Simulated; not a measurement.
Runs of the program on ZrC. The structure is cubic, space group Fm-3m (No. 225). Conventional cell: a = 4.730 Å, b = 4.730 Å, c = 4.730 Å, α = 90.00°, β = 90.00°, γ = 90.00°. Zr (site symmetry m-3m) is surrounded by 6 C at 2.37 Å. C (site symmetry m-3m) has 6 Zr at 2.37 Å as nearest neighbours.

```tsv
task	level	cutoff (eV)	basis error allowed	pressure (GPa)	V0 of scaled cells (Å³/atom)	B0 (GPa)
equation of state	LDA	-	0.001 eV/atom	-	(a)	(b)
single point	PBEsol	254	0.001 eV/atom	-8.4	-	-
equation of state	PBEsol	-	0.0005 eV/atom	-	12.73	236
band structure	LDA	253	0.001 eV/atom	-12.4	-	-
equation of state	r2SCAN	-	0.001 eV/atom	-	13.08	229
```

Alike in all rows: potentials or basis all-electron LAPW, scalar-relativistic; no spin polarisation; cell as given; k mesh 10 × 10 × 10; smearing fermi-dirac 0.05 eV.

Q: Estimate the missing entries.

A: (a) 12.50; (b) 247.

Cost: 5 timed runs behind this (inputs of 2 atoms) took 4.5 s to 1.8 min of wall time each (median 37 s), on one thread of various AMD EPYC and Intel Xeon processors. The hosts were shared with other jobs. The program was a development build.
